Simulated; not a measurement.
## Si: random displacements

Theory: DFT PBE, scalar-relativistic, plane waves, PAW. The runs took a 250 eV cutoff, a Γ-centred 10×10×10 mesh and Gaussian smearing (0.03 eV). The cutoff lies under the one recommended for these potentials. No spin polarisation. Energies are free energies at this smearing, counted from the undisturbed cell; pressure is positive in compression.

The starting cell (as given, not relaxed at this level; this form isn't the usual structure):

```
CELL_PARAMETERS angstrom
-3.32544 3.32544 1.92239
3.32544 -3.32544 1.92239
3.32544 3.32544 -1.92239
ATOMIC_POSITIONS crystal
Si 0.17880 0.17880 0.35760
Si 0.82120 0.82120 0.64240
Si 0.17880 0.82120 0.00000
Si 0.82120 0.17880 0.00000
```

The atoms are displaced (Å, in the unstrained cell):

```tsv
atom	ux	uy	uz
Si1	0.097	-0.011	0.048
Si2	-0.067	0.061	0.179
Si3	-0.038	-0.058	-0.098
Si4	0.007	0.008	-0.129
```

Strain (Voigt, engineering shear): (-0.0057, 0.0069, -0.0155, -0.0067, 0.0224, -0.0091).

What are the energy change, the stress and the forces?

ΔE = 99.9 meV/atom; stress (xx, yy, zz, yz, xz, xy; compression positive) (-2.31, 5.71, 6.83, -2.33, -3.92, 1.18) GPa.
```
atom Fx (eV/Å) Fy Fz
 Si1      -1.55  -0.73   1.89
 Si2       1.22  -0.16  -2.34
 Si3       0.84   0.86  -0.42
 Si4      -0.50   0.04   0.87
```

Cost: 1 run of about 0.87 core-minutes, on AMD EPYC (Zen 3) (shared hosts).